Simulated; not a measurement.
Computed with DFT PBE, scalar-relativistic, plane waves, PAW. All cells share a 420 eV cutoff and Γ-centred k meshes spaced about 0.3 Å⁻¹ or finer (0.25 for metals, 2π included). No spin polarisation.

These are static total energies at zero pressure.

Two relaxed structures of NbPS:

A.

```yaml
crystal:
  lattice:
    - [4.36965, -1.64416, 0.00000]
    - [4.36965, 1.64416, 0.00000]
    - [-3.58958, 0.00000, 6.75043]
  atoms:
    - { symbol: Nb, position: [0.15843, 0.15843, 0.20366] }
    - { symbol: Nb, position: [0.84157, 0.84157, 0.79634] }
    - { symbol: P, position: [0.14092, 0.14092, 0.52736] }
    - { symbol: P, position: [0.85908, 0.85908, 0.47264] }
    - { symbol: S, position: [0.41126, 0.41126, 0.11374] }
    - { symbol: S, position: [0.58874, 0.58874, 0.88626] }
```

B.

```yaml
crystal:
  lattice:
    - [-1.73078, 2.36436, 5.99762]
    - [1.73078, -2.36436, 5.99762]
    - [1.73078, 2.36436, -5.99762]
  atoms:
    - { symbol: Nb, position: [0.12376, 0.62376, 0.50000] }
    - { symbol: Nb, position: [0.87624, 0.37624, 0.50000] }
    - { symbol: P, position: [0.73792, 0.00000, 0.73792] }
    - { symbol: P, position: [0.26208, 0.00000, 0.26208] }
    - { symbol: S, position: [0.28704, 0.28704, 0.00000] }
    - { symbol: S, position: [0.71296, 0.71296, 0.00000] }
```

Question: Which would you expect to be lower, and how large is the difference?

Answer: B is lower, by 90 meV/atom. A has space group C2/m (No. 12), 16.2 Å³/atom and no gap on its mesh; B has space group Immm (No. 71), 16.4 Å³/atom and no gap. A and B both hold P–P pairs. In A, Nb is surrounded by 5 S at 2.54–2.75 Å, 3 P at 2.55–2.57 Å, 1 Nb at 3.04 Å and 2 Nb at 3.29 Å; P has 1 P at 2.30 Å, 3 Nb at 2.55–2.57 Å and 2 P at 2.69 Å; around S lie 5 Nb at 2.54–2.75 Å, 1 S at 2.82 Å and 2 S at 3.01 Å. In B, Nb has 4 S at 2.60–2.61 Å, 4 P at 2.60 Å and 1 Nb at 2.97 Å; P has 1 P at 2.25 Å, 1 P at 2.48 Å and 4 Nb at 2.60 Å; S is surrounded by 4 Nb at 2.60–2.61 Å. Both come from trial cells of a structure search. B has the structure into which a cell as deposited in COD relaxes.

With atoms moved at random, B came back. A had no clear such test and can be a saddle point.

Wall-clock times, where recorded: PBE cell relaxation (3 runs, 6 atoms), 2.7 to 6 min each on one thread; PBE phonon run, 14 min on 3 threads. They ran on Intel Xeon Platinum 8259CL (Skylake/Cascade Lake). Launch command of the longest: `dft run input.yaml --threads 3 --pin off --max-ram 7680MiB --backend cpu --events-out ev --progress --plain --runs-dir out`. Each time covers all that its run computed. The hosts were shared, and the program was a development build.
